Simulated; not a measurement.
Crystal: BaO2.

```
CELL_PARAMETERS angstrom
-1.90080 1.90080 3.38930
1.90080 -1.90080 3.38930
1.90080 1.90080 -3.38930
ATOMIC_POSITIONS crystal
Ba 0.00000 0.00000 0.00000
O 0.60930 0.60930 0.00000
O 0.39070 0.39070 0.00000
```

Base run:

| Property | Result |
| --- | --- |
| Program | unnamed code |
| Functional | r2SCAN |
| Potentials or basis | built-in PAW |
| Cutoff | 500 eV (not typed: the program's choice for these potentials) |
| k mesh | 10 × 10 × 10 |
| Occupations | fermi-dirac, width 0.05 eV |
| Spin | no spin polarisation |

Its results: band gap on the k mesh 2.69 eV, direct; pressure 1.1 GPa; largest force 0.129 eV/Å.

Question: After a change of settings the same cell gave: band gap on the k mesh 2.46 eV, direct; pressure 7.1 GPa; largest force 0.514 eV/Å. Which change was it?
A. functional from r2SCAN to BLYP; cutoff from 500 eV (not typed: the program's choice for these potentials) to 420 eV (not typed: the program's choice for these potentials)
B. functional from r2SCAN to revPBE; cutoff from 500 eV (not typed: the program's choice for these potentials) to 420 eV (not typed: the program's choice for these potentials)
C. functional from r2SCAN to PBE; cutoff from 500 eV (not typed: the program's choice for these potentials) to 420 eV (not typed: the program's choice for these potentials); occupations from fermi-dirac, width 0.05 eV to gaussian, width 0.03 eV

Answer: A.

r2SCAN gives the wider gap, since meta-GGAs in the generalised Kohn-Sham scheme recover part of the derivative discontinuity.

Caveats: spin-orbit coupling is left out, which moves the levels of the heavy elements; the PAW data sets come from PBE, with cores solved anew for the run's functional, which leaves a small shift of forces and pressure.

Wall time of the runs with 3 atoms in the input: PBE single point (3 runs), 3 to 4 s each; BLYP band structure, 6.7 s; revPBE band structure, 8.4 s; r2SCAN band structure, 12 s. They ran on one thread of Intel Xeon at 2.3 GHz. Launch command: `dft run input.yaml --threads 1 --pin off --max-ram 3584MiB --backend cpu --events-out ev --progress --plain --runs-dir out`. The times give a sense of scale, and aren't a controlled comparison. The hosts were shared, and the program was a development build.
